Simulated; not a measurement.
**SrClF under changes of volume**

One of the cells (19.741 Å³/atom); the others are scaled copies at fixed shape and fractional positions:

```
CELL_PARAMETERS angstrom
4.12590 0.00000 0.00000
0.00000 4.12590 0.00000
0.00000 0.00000 6.95790
ATOMIC_POSITIONS crystal
Sr 0.00000 0.50000 0.79850
Sr 0.50000 0.00000 0.20150
Cl 0.00000 0.50000 0.35710
Cl 0.50000 0.00000 0.64290
F 0.50000 0.50000 0.00000
F 0.00000 0.00000 0.00000
```

| Quantity | Value |
| --- | --- |
| Program | unnamed code |
| Functional | PBE |
| Potentials or basis | built-in PAW |
| Cutoff | 420 eV (not typed: the program's choice for these potentials) |
| k mesh | 7 × 7 × 4 |
| Occupations | fermi-dirac, width 0.05 eV |
| Spin | no spin polarisation |

```tsv
volume (Å³/atom)	energy over the lowest point (meV/atom)	pressure (GPa)	gap on the mesh (eV)	largest force (eV/Å)
18.556	?	?	?	?
18.951	18.05	4.4	5.88	0.189
19.346	8.99	3.0	5.90	0.111
19.741	3.17	1.7	5.91	0.039
20.136	0.27	0.6	5.93	0.028
20.530	0.00	-0.4	5.93	0.089
20.925	2.05	-1.3	5.84	0.145
```

Task: What does the run at 18.556 Å³/atom give?

Result: Energy over the lowest point 30.74 meV/atom; pressure 5.9 GPa; gap on the mesh 5.86 eV; largest force 0.275 eV/Å.

Worked out: A Birch-Murnaghan fit of order 3 (a polynomial in V^(-2/3)) to the other rows has its minimum at 20.38 Å³/atom with B0 = V·E''(V) = 51 GPa and B' = 4.6 at fixed shape and positions, which overstates the stiffness. It gives 30.75 meV/atom at 18.556 Å³/atom, against the run's 30.74, and -dE/dV = 5.9 GPa, against 5.9. The gap follows no smooth curve through the other rows.

Energies are extrapolated to zero smearing.

Caveats: odd divisions of the mesh miss points on the zone boundary, where band edges often lie, so the gap on the mesh can be too wide.

A mesh can miss the band edges. Spin-orbit coupling on Sr is left out.

Run times: 7 timed runs behind this (PBE single point; inputs of 6 atoms) took 3.4 to 4.7 s of wall time each (median 3.6 s), on 2 threads of Arm Neoverse V1. Launch command: `dft run input.yaml --threads 2 --pin off --max-ram 5120MiB --backend cpu --events-out ev --progress --plain --runs-dir out`. The hosts were shared with other jobs. The program was a development build.
